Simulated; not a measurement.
Elastic constants of TiRu (Pm-3m), step by step

```
CELL_PARAMETERS angstrom
3.04590 0.00000 0.00000
0.00000 3.04590 0.00000
0.00000 0.00000 3.04590
ATOMIC_POSITIONS crystal
Ti 0.50000 0.50000 0.50000
Ru 0.00000 0.00000 0.00000
```

Computed, not measured; unless marked otherwise by PBEsol, all-electron LAPW, scalar-relativistic. k mesh 16×16×16, Fermi-Dirac smearing of 0.050 eV, basis error target 1 meV/atom. The cell was relaxed by PAW under this functional.

The cell is cubic and carries a residual pressure of -0.03 GPa at this level. Each strain component that symmetry leaves independent is applied at ±0.003, the ions relax wherever a strain frees them, and the stress (tension positive, GPa) is read. Shears are engineering strains, γ = 2ε.

| strain | size | σxx | σyy | σzz | σyz | σxz | σxy |
| --- | --- | --- | --- | --- | --- | --- | --- |
| xx | -0.003 | -1.2999 | -0.3676 | -0.3676 | 0.0000 | 0.0000 | 0.0000 |
| xx | +0.003 | 1.3297 | 0.4173 | 0.4173 | 0.0000 | 0.0000 | 0.0000 |
| yz | -0.003 | 0.0265 | 0.0264 | 0.0264 | -0.2708 | 0.0000 | 0.0000 |
| yz | +0.003 | 0.0265 | 0.0264 | 0.0264 | 0.2708 | 0.0000 | 0.0000 |

A central difference gives one constant, for example C11 ≈ (1.3297 − (-1.2999))/(0.006) = 438.3 GPa; the program then imposes the crystal's symmetry on the whole matrix.

Task: What are the independent elastic constants?

Result: C11 = 438.3, C12 = 130.8, C44 = 90.3 GPa.

Task: Do they meet the Born conditions?

Result: C11 − C12 = 307.5, C11 + 2C12 = 699.9 and C44 = 90.3 GPa must all be positive, so the crystal is elastically stable; that says nothing yet of its phonons.

Task: What moduli does a random aggregate of grains have?

Result: B = (C11 + 2C12)/3 = 233.3 GPa. G_V = (C11 − C12 + 3C44)/5 = 115.7 and G_R = 5(C11 − C12)C44/(4C44 + 3(C11 − C12)) = 108.1, so G_H = 111.9 GPa. Then E = 9BG/(3B + G) = 289.4 GPa, ν = (3B − 2G)/(6B + 2G) = 0.293 and B/G = 2.08, on the ductile side of Pugh's 1.75 (a rule of thumb).

Task: With the density of 8.752 g/cm³, how fast does sound travel, and what Debye temperature follows?

Result: 

```json
{"direction": "[100]", "slow (m/s)": "3212", "middle (m/s)": "3212", "fast (m/s)": "7077"}
{"direction": "[110]", "slow (m/s)": "3212", "middle (m/s)": "4191", "fast (m/s)": "6544"}
{"direction": "[111]", "slow (m/s)": "3892", "middle (m/s)": "3892", "fast (m/s)": "6357"}
```

The mean of v⁻³ over directions and branches gives v_m = 3966 m/s and θ_D = (ħ/k_B) v_m (6π²n)^(1/3) = 488 K, n being atoms per volume. Young's modulus spans 240 to 378 GPa over directions, and the universal anisotropy index is 0.35.

Task: How far do the constants move if PAW replaces LAPW in the same cell?

Result: 

| constant | LAPW (GPa) | PAW (GPa) | difference |
| --- | --- | --- | --- |
| C11 | 438.3 | 438.1 | -0.2 |
| C12 | 130.8 | 130.9 | 0.1 |
| C44 | 90.3 | 90.3 | 0.0 |

Task: How do the constants change if the ions are clamped to the homogeneous strain?

Result: None moves by more than 0.3 GPa: by symmetry a homogeneous strain puts no force on these sites.

Limits of these numbers: responses of metals move with mesh and smearing; the frozen-core PAW files of the compared runs were fitted under PBE, their cores solved anew for this functional.

Timing: 3 timed runs behind this (PBEsol elastic-constant; inputs of 2 atoms) took 68 s to 10 min of wall time each, on one thread of Arm Neoverse V1. Launch command: `dft run input.yaml --threads 1 --pin off --max-ram 2560MiB --backend cpu --events-out ev --progress --plain --runs-dir out`. The hosts were shared, so the times are rough. The program was a development build.
